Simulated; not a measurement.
## Calculated S-33 NMR of the central transition for NaBS₂O₈

Cell: a Materials Project structure (computed, not necessarily an observed phase), taken as it stands.

```xyz
24
Lattice="5.5528 0.0000 0.0000 0.0000 7.6875 0.0000 -2.5238 0.0000 7.4712" Properties=species:S:1:pos:R:3 pbc="T T T"
Na    0.8836    4.3592    5.6034
Na    2.1455    3.3283    1.8678
B    -0.6310    7.3651    1.8678
B    -1.8929    0.3224    5.6034
S    -0.5316    1.7158    3.7069
S     4.8225    1.7158    0.0287
S     3.5606    5.9717    3.7643
S    -1.7935    5.9717    7.4425
O     3.7947    2.1907    3.1199
O     0.4962    2.1907    0.6157
O    -0.7657    5.4968    4.3513
O     2.5328    5.4968    6.8555
O    -0.0017    0.4680    2.9440
O     4.2926    0.4680    0.7917
O     3.0307    7.2195    4.5273
O    -1.2636    7.2195    6.6796
O    -0.7718    1.1822    5.1381
O     2.5389    1.1822    6.0687
O     3.8008    6.5053    2.3331
O     0.4901    6.5053    1.4025
O     0.5708    2.6402    3.8156
O     1.1964    2.6402    7.3913
O     2.4583    5.0473    3.6557
O     1.8327    5.0473    0.0799
```

Atom numbers follow the list; atoms alike are taken as one site, whose name carries the number of the first.

Computed with an electronic-structure code: DFT, r2SCAN, plane waves and PAW, scalar-relativistic, 500 eV cutoff, Γ-centred 5×3×4 k-points, Fermi–Dirac smearing 0.02 eV.

S-33 has I = 3/2 and Q = -69.40 mb (Pyykkö 2018); at 35.2 T its Larmor frequency is ν₀ = 115.2 MHz. Only the quadrupole interaction is simulated: positions count from each site's isotropic chemical shift, and shift anisotropy, dipolar and J coupling are left out.

Simulated pattern of one S site (static powder, Gaussian broadening 7 kHz):

```json
{"offset (kHz)": "-140.4", "height": "0"}
{"offset (kHz)": "-134.8", "height": "1"}
{"offset (kHz)": "-129.3", "height": "12"}
{"offset (kHz)": "-123.7", "height": "31"}
{"offset (kHz)": "-118.1", "height": "36"}
{"offset (kHz)": "-112.5", "height": "37"}
{"offset (kHz)": "-106.9", "height": "38"}
{"offset (kHz)": "-101.4", "height": "40"}
{"offset (kHz)": "-95.8", "height": "41"}
{"offset (kHz)": "-90.2", "height": "42"}
{"offset (kHz)": "-84.6", "height": "44"}
{"offset (kHz)": "-79.1", "height": "46"}
{"offset (kHz)": "-73.5", "height": "48"}
{"offset (kHz)": "-67.9", "height": "50"}
{"offset (kHz)": "-62.3", "height": "53"}
{"offset (kHz)": "-56.7", "height": "56"}
{"offset (kHz)": "-51.2", "height": "60"}
{"offset (kHz)": "-45.6", "height": "64"}
{"offset (kHz)": "-40.0", "height": "71"}
{"offset (kHz)": "-34.4", "height": "84"}
{"offset (kHz)": "-28.8", "height": "99"}
{"offset (kHz)": "-23.3", "height": "90"}
{"offset (kHz)": "-17.7", "height": "79"}
{"offset (kHz)": "-12.1", "height": "75"}
{"offset (kHz)": "-6.5", "height": "74"}
{"offset (kHz)": "-0.9", "height": "74"}
{"offset (kHz)": "4.6", "height": "73"}
{"offset (kHz)": "10.2", "height": "68"}
{"offset (kHz)": "15.8", "height": "77"}
{"offset (kHz)": "21.4", "height": "100"}
{"offset (kHz)": "26.9", "height": "82"}
{"offset (kHz)": "32.5", "height": "49"}
{"offset (kHz)": "38.1", "height": "41"}
{"offset (kHz)": "43.7", "height": "37"}
{"offset (kHz)": "49.3", "height": "35"}
{"offset (kHz)": "54.8", "height": "33"}
{"offset (kHz)": "60.4", "height": "28"}
{"offset (kHz)": "66.0", "height": "10"}
{"offset (kHz)": "71.6", "height": "1"}
{"offset (kHz)": "77.2", "height": "0"}
```

(1) Which |C_Q| and η does the pattern imply?

## Answers

(1) The pattern spans 192 kHz before broadening and its centre of gravity is at -26.6 kHz, which fixes P_Q; the places of the horns and steps fix η. That gives P_Q = 11.1 MHz, |C_Q| = 10.4 MHz and η = 0.64. The sign of C_Q can't be read from the pattern.

The largest force is 0.5 eV/Å, so the atoms aren't at the calculated equilibrium and relaxing them would move these values.

The run took 90 s of wall time (90 s of CPU time) and 1.6 GiB at its peak, on 1 thread of Intel Xeon Platinum 8375C CPU @ 2.90GHz (Ice Lake) (x86_64; 2 cores open to the job, memory cap 2.5 GiB, no GPU), a shared host with a load of 0.6 a core.
